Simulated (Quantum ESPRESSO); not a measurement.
# LiO (P4/mmm) in Quantum ESPRESSO: convergence with smearing width

Aim: find how far smearing width must go before the results for LiO settle, at PBE. This setting moves, with any that are tied to it; all else stays.

Everything below comes from runs of Quantum ESPRESSO 7.5. Logs are shortened: lines on timing, memory, paths and dates and some standing lists are left out, and cuts for length are marked.

**1. Starting point**

It takes space group P4/mmm (No. 123, tetragonal). The conventional cell has a = 2.672 Å, b = 2.672 Å, c = 2.132 Å, α = 90.00°, β = 90.00°, γ = 90.00°. O (site symmetry 4/mmm) has 2 O at 2.13 Å and 8 Li at 2.17 Å as nearest neighbours. Li (site symmetry 4/mmm) is surrounded by 2 Li at 2.13 Å and 8 O at 2.17 Å.

The cell comes from a database or a generator and needn't be the stable form of this composition.

**2. With smearing width 0.5 eV**

The input, pw.in:

```
&CONTROL
  calculation = 'scf'
  prefix = 'pwscf'
  outdir = './tmp'
  pseudo_dir = './pseudo'
  tprnfor = .true.
  tstress = .true.
  disk_io = 'nowf'
/
&SYSTEM
  ibrav = 0
  nat = 2
  ntyp = 2
  ecutwfc = 84
  nbnd = 10
  occupations = 'smearing'
  smearing = 'mv'
  degauss = 0.03674932
/
&ELECTRONS
  conv_thr = 4d-10
  electron_maxstep = 120
  mixing_beta = 0.5
/
ATOMIC_SPECIES
O     15.9990 O.upf
Li     6.9400 Li.upf
CELL_PARAMETERS angstrom
   2.6716060000    0.0000000000    0.0000000000
   0.0000000000    2.6716060000    0.0000000000
   0.0000000000    0.0000000000    2.1318820000
ATOMIC_POSITIONS crystal
O      0.5000000000    0.5000000000    0.5000000000
Li     0.0000000000    0.0000000000    0.0000000000
K_POINTS automatic
10 10 12 0 0 0
```

Potentials or basis: PseudoDojo 0.4.1 SR PBE standard.

Run with:

```console
OMP_NUM_THREADS=1 pw.x -in pw.in > pw.out
```

It took 13 s on 1 thread of Intel Xeon Platinum 8488C (Sapphire Rapids), shared host; peak memory 0.07 GiB.

Results:

```yaml
Free_energy: -645.9017 eV
Pressure: -1.8 GPa
Band_gap_on_the_k_mesh: none (metal or under the smearing width)
```

**3. With smearing width 0.3 eV**

pw.in: that of step 2 with these lines changed.

```diff
@@ -17,3 +17,3 @@
   smearing = 'mv'
-  degauss = 0.03674932
+  degauss = 0.02204959
 /
```

Potentials or basis: PseudoDojo 0.4.1 SR PBE standard.

Run with:

```console
OMP_NUM_THREADS=1 pw.x -in pw.in > pw.out
```

It took 14 s on 1 thread of Intel Xeon Platinum 8488C (Sapphire Rapids), shared host; peak memory 0.07 GiB.

What came out:

* Free energy: -645.8984 eV
* Pressure: -1.7 GPa
* Band gap on the k mesh: none (metal or under the smearing width)

**4. With smearing width 0.2 eV**

pw.in: that of step 3 with these lines changed.

```diff
@@ -17,3 +17,3 @@
   smearing = 'mv'
-  degauss = 0.02204959
+  degauss = 0.01469973
 /
```

Run with:

```console
OMP_NUM_THREADS=1 pw.x -in pw.in > pw.out
```

Run time: 14 s. Hardware: 1 thread of Intel Xeon Platinum 8488C (Sapphire Rapids), shared host; peak memory 0.07 GiB.

What came out:

* Free energy: -645.8961 eV
* Pressure: -1.7 GPa
* Band gap on the k mesh: none (metal or under the smearing width)

**5. With smearing width 0.136 eV**

pw.in: that of step 4 with these lines changed.

```diff
@@ -17,3 +17,3 @@
   smearing = 'mv'
-  degauss = 0.01469973
+  degauss = 0.00999582
 /
```

Run with:

```console
OMP_NUM_THREADS=1 pw.x -in pw.in > pw.out
```

Run time: 15 s. Hardware: 1 thread of Intel Xeon Platinum 8488C (Sapphire Rapids), shared host; peak memory 0.07 GiB.

Results:

* Free energy: -645.8951 eV
* Pressure: -1.7 GPa
* Band gap on the k mesh: none (metal or under the smearing width)

**6. With smearing width 0.1 eV**

pw.in: that of step 5 with these lines changed.

```diff
@@ -17,3 +17,3 @@
   smearing = 'mv'
-  degauss = 0.00999582
+  degauss = 0.00734986
 /
```

Potentials or basis: PseudoDojo 0.4.1 SR PBE standard.

Run with:

```console
OMP_NUM_THREADS=1 pw.x -in pw.in > pw.out
```

It took 15 s on 1 thread of Intel Xeon Platinum 8488C (Sapphire Rapids), shared host; peak memory 0.07 GiB.

Results (log left out):

* Free energy: -645.8949 eV
* Pressure: -1.8 GPa
* Band gap on the k mesh: none (metal or under the smearing width)

**7. With smearing width 0.05 eV**

pw.in: that of step 6 with these lines changed.

```diff
@@ -17,3 +17,3 @@
   smearing = 'mv'
-  degauss = 0.00734986
+  degauss = 0.00367493
 /
```

Run with:

```console
OMP_NUM_THREADS=1 pw.x -in pw.in > pw.out
```

It took 13 s on 1 thread of Intel Xeon Platinum 8488C (Sapphire Rapids), shared host; peak memory 0.07 GiB.

The run converged. Its results:

```
Free energy            : -645.8953 eV
Pressure               : -1.7 GPa
Band gap on the k mesh : none (metal or under the smearing width)
```

**8. With smearing width 0.025 eV**

pw.in: that of step 7 with these lines changed.

```diff
@@ -17,3 +17,3 @@
   smearing = 'mv'
-  degauss = 0.00367493
+  degauss = 0.00183747
 /
```

Run with:

```console
OMP_NUM_THREADS=1 pw.x -in pw.in > pw.out
```

Wall time 13 s (1 thread of Intel Xeon Platinum 8488C (Sapphire Rapids), shared host); peak memory 0.07 GiB.

It converged, with:

```yaml
Free_energy: -645.8953 eV
Pressure: -1.7 GPa
Band_gap_on_the_k_mesh: none (metal or under the smearing width)
```

**9. With smearing width 0.01 eV**

pw.in: that of step 8 with these lines changed.

```diff
@@ -17,3 +17,3 @@
   smearing = 'mv'
-  degauss = 0.00183747
+  degauss = 0.00073499
 /
```

Potentials or basis: PseudoDojo 0.4.1 SR PBE standard.

Run with:

```console
OMP_NUM_THREADS=1 pw.x -in pw.in > pw.out
```

pw.out:

```text
This program is part of the open-source Quantum ESPRESSO suite
     for quantum simulation of materials; please cite
[... 9 lines left out ...]
     --------------------
     sticks:   dense  smooth     PW     G-vecs:    dense   smooth      PW
     Sum         673     673    221                10655    10655    1929

     Using Slab Decomposition

     bravais-lattice index     =            0
     lattice parameter (alat)  =       5.0486  a.u.
     unit-cell volume          =     102.6844 (a.u.)^3
     number of atoms/cell      =            2
     number of atomic types    =            2
     number of electrons       =         9.00
     number of Kohn-Sham states=           10
     kinetic-energy cutoff     =      84.0000  Ry
     charge density cutoff     =     336.0000  Ry
     scf convergence threshold =      4.0E-10
     mixing beta               =       0.5000
     number of iterations used =            8  plain     mixing
     Exchange-correlation= PBE
                           (   1   4   3   4   0   0   0)

     celldm(1)=   5.048604  celldm(2)=   0.000000  celldm(3)=   0.000000
     celldm(4)=   0.000000  celldm(5)=   0.000000  celldm(6)=   0.000000

     crystal axes: (cart. coord. in units of alat)
               a(1) = (   1.000000   0.000000   0.000000 )
               a(2) = (   0.000000   1.000000   0.000000 )
               a(3) = (   0.000000   0.000000   0.797978 )

     reciprocal axes: (cart. coord. in units 2 pi/alat)
               b(1) = (  1.000000  0.000000  0.000000 )
               b(2) = (  0.000000  1.000000  0.000000 )
               b(3) = (  0.000000  0.000000  1.253168 )

     PseudoPot. # 1 for O  read from file:
     O.upf
     Pseudo is Norm-conserving + core correction, Zval =  6.0
     Generated using ONCVPSP code by D. R. Hamann
     Using radial grid of  936 points,  5 beta functions with:
                l(1) =   0
                l(2) =   0
                l(3) =   1
                l(4) =   1
                l(5) =   2

     PseudoPot. # 2 for Li read from file:
     Li.upf
     Pseudo is Norm-conserving, Zval =  3.0
     Generated using ONCVPSP code by D. R. Hamann
     Using radial grid of 1944 points,  4 beta functions with:
                l(1) =   0
                l(2) =   0
                l(3) =   1
                l(4) =   1

     atomic species   valence    mass     pseudopotential
     O                 6.00    15.99900     O ( 1.00)
     Li                3.00     6.94000     Li( 1.00)

     16 Sym. Ops., with inversion, found

   Cartesian axes

     site n.     atom                  positions (alat units)
         1        O      tau(   1) = (   0.5000000   0.5000000   0.3989888  )
         2        Li     tau(   2) = (   0.0000000   0.0000000   0.0000000  )

     number of k points=   147  Marzari-Vanderbilt smearing, width (Ry)=  0.0007

     Number of k-points >= 100: set verbosity='high' to print them.

     Dense  grid:    10655 G-vectors     FFT dimensions: (  30,  30,  24)

     Initial potential from superposition of free atoms

     starting charge       8.9954, renormalised to       9.0000
     Starting wfcs are    6 randomized atomic wfcs +    4 random wfcs

     Self-consistent Calculation

     iteration #  1     ecut=    84.00 Ry     beta= 0.50
     Davidson diagonalization with overlap
     ethr =  1.00E-02,  avg # of iterations =  5.6

     Threshold (ethr) on eigenvalues was too large:
     Diagonalizing with lowered threshold

     Davidson diagonalization with overlap
     ethr =  7.62E-04,  avg # of iterations =  1.0

     total energy              =     -47.46271525 Ry
     estimated scf accuracy    <       0.06818018 Ry

     iteration #  2     ecut=    84.00 Ry     beta= 0.50
     Davidson diagonalization with overlap
     ethr =  7.58E-04,  avg # of iterations =  1.4

     total energy              =     -47.47188923 Ry
     estimated scf accuracy    <       0.00549014 Ry

     iteration #  3     ecut=    84.00 Ry     beta= 0.50
     Davidson diagonalization with overlap
     ethr =  6.10E-05,  avg # of iterations =  1.3

     total energy              =     -47.47239127 Ry
     estimated scf accuracy    <       0.00055662 Ry

     iteration #  4     ecut=    84.00 Ry     beta= 0.50
     Davidson diagonalization with overlap
     ethr =  6.18E-06,  avg # of iterations =  1.9

     total energy              =     -47.47242445 Ry
     estimated scf accuracy    <       0.00004218 Ry

     iteration #  5     ecut=    84.00 Ry     beta= 0.50
     Davidson diagonalization with overlap
     ethr =  4.69E-07,  avg # of iterations =  1.4

     total energy              =     -47.47242749 Ry
     estimated scf accuracy    <       0.00000073 Ry

     iteration #  6     ecut=    84.00 Ry     beta= 0.50
     Davidson diagonalization with overlap
     ethr =  8.06E-09,  avg # of iterations =  2.0

     total energy              =     -47.47242761 Ry
     estimated scf accuracy    <       0.00000003 Ry

     iteration #  7     ecut=    84.00 Ry     beta= 0.50
     Davidson diagonalization with overlap
     ethr =  3.04E-10,  avg # of iterations =  1.1

     total energy              =     -47.47242761 Ry
     estimated scf accuracy    <          2.7E-09 Ry

     iteration #  8     ecut=    84.00 Ry     beta= 0.50
     Davidson diagonalization with overlap
     ethr =  2.98E-11,  avg # of iterations =  2.0

     End of self-consistent calculation

     Number of k-points >= 100: set verbosity='high' to print the bands.

     the Fermi energy is     4.4592 ev

!    total energy              =     -47.47242761 Ry
     estimated scf accuracy    <          1.4E-10 Ry
     smearing contrib. (-TS)   =      -0.00000047 Ry
     internal energy E=F+TS    =     -47.47242713 Ry

     The total energy is F=E-TS. E is the sum of the following terms:
     one-electron contribution =     -11.84547701 Ry
     hartree contribution      =       9.31541949 Ry
     xc contribution           =     -11.67015813 Ry
     ewald contribution        =     -33.27221148 Ry

     convergence has been achieved in   8 iterations

     Forces acting on atoms (cartesian axes, Ry/au):

     atom    1 type  1   force =     0.00000000    0.00000000    0.00000000
     atom    2 type  2   force =     0.00000000    0.00000000    0.00000000

     Total force =     0.000000     Total SCF correction =     0.000000

     Computing stress (Cartesian axis) and pressure

          total   stress  (Ry/bohr**3)                   (kbar)     P=      -17.11
  -0.00001260   0.00000000   0.00000000           -1.85        0.00        0.00
   0.00000000  -0.00001260   0.00000000            0.00       -1.85        0.00
   0.00000000   0.00000000  -0.00032383            0.00        0.00      -47.64

=------------------------------------------------------------------------------=
   JOB DONE.
=------------------------------------------------------------------------------=
```

Run time: 14 s. Hardware: 1 thread of Intel Xeon Platinum 8488C (Sapphire Rapids), shared host; peak memory 0.07 GiB.

What came out:

```
Free energy            : -645.8953 eV
Pressure               : -1.7 GPa
Band gap on the k mesh : none (metal or under the smearing width)
```

**10. The series at a glance**

```tsv
smearing width	energy less the tightest run, at zero smearing (meV/atom)	pressure (GPa)	SCF cycles	CPU time (s)	peak memory (GiB)
0.5 eV	-3.19	-1.76	8	13	0.07
0.3 eV	-1.56	-1.70	9	14	0.07
0.2 eV	-0.41	-1.70	9	14	0.07
0.136 eV	0.11	-1.73	9	15	0.07
0.1 eV	0.17	-1.76	9	15	0.07
0.05 eV	0.00	-1.75	8	13	0.07
0.025 eV	-0.01	-1.71	8	13	0.07
0.01 eV	0.00	-1.71	8	14	0.07
```

Against the tightest run, the energy stays within 1 meV/atom from 0.2 eV on; the pressure stays within 0.1 GPa from 0.5 eV on. Narrower smearing needs a denser k mesh, so at a fixed mesh the narrowest width isn't the most accurate. The tightest run that finished is the yardstick and may itself not be fully converged.

Caveats: an odd number of electrons without spin polarisation forces a metal; a magnetic or distorted state may lie lower.
